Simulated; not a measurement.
The system is TlBiSe2.

```
Bi Tl Se
1.0
     2.14116    1.23620    7.58498
    -2.14116    1.23620    7.58498
     0.00000   -2.47240    7.58498
Bi Tl Se
1 1 2
Cartesian
  0.0000 0.0000 0.0000
  0.0000 0.0000 11.3775
  0.0000 0.0000 5.9435
  0.0000 0.0000 16.8114
```

The cell comes from a database or a generator and needn't be the stable form of this composition.

```yaml
Program: an electronic-structure code
Task: relaxation of cell and atoms
Functional: RPBE
Potentials_or_basis: built-in PAW
Cutoff: "420 eV (not typed: the program's choice for these potentials)"
k_mesh: 7 × 7 × 7
Occupations: fermi-dirac, width 0.05 eV
Spin: no spin polarisation
```

At the start: volume 30.12 Å³/atom.

Where does the relaxation end?

It ends after 6 steps and the volume is 32.36 Å³/atom (+7.5 %); space group R-3m (No. 166, to 0.05 Å).

The path:
```
step  energy change (eV)  largest force (eV/Å)  volume (Å³)
   1              0.0000                0.0887       120.46
   2             -0.0439                0.3406       130.06
   3             -0.0656                0.0318       129.89
   4             -0.0678                0.0020       129.36
   5             -0.0681                0.0022       129.46
   6             -0.0692                0.0024       129.46
```

Final structure:
```
Bi Tl Se
1.0
     2.18568    1.26190    7.82289
    -2.18568    1.26190    7.82289
     0.00000   -2.52380    7.82289
Bi Tl Se
1 1 2
Cartesian
  0.0000 0.0000 0.0000
  0.0000 0.0000 11.7343
  0.0000 0.0000 6.1717
  0.0000 0.0000 17.2970
```

Caveat: the plane-wave basis is chosen anew once the cell has moved, so the energies of steps on either side of that aren't comparable; the PAW data sets come from PBE, with cores solved anew for the run's functional, which leaves a small shift of forces and pressure.

The RPBE cell relaxation behind this (4 atoms in its input) took 26 s on 2 threads of Arm Neoverse V2, with a peak memory of 0.51 GiB. The command was `dft run input.yaml --threads 2 --pin off --max-ram 5120MiB --backend cpu --events-out ev --progress --plain --runs-dir out`. The host was shared, so the time is rough. The program was a development build.
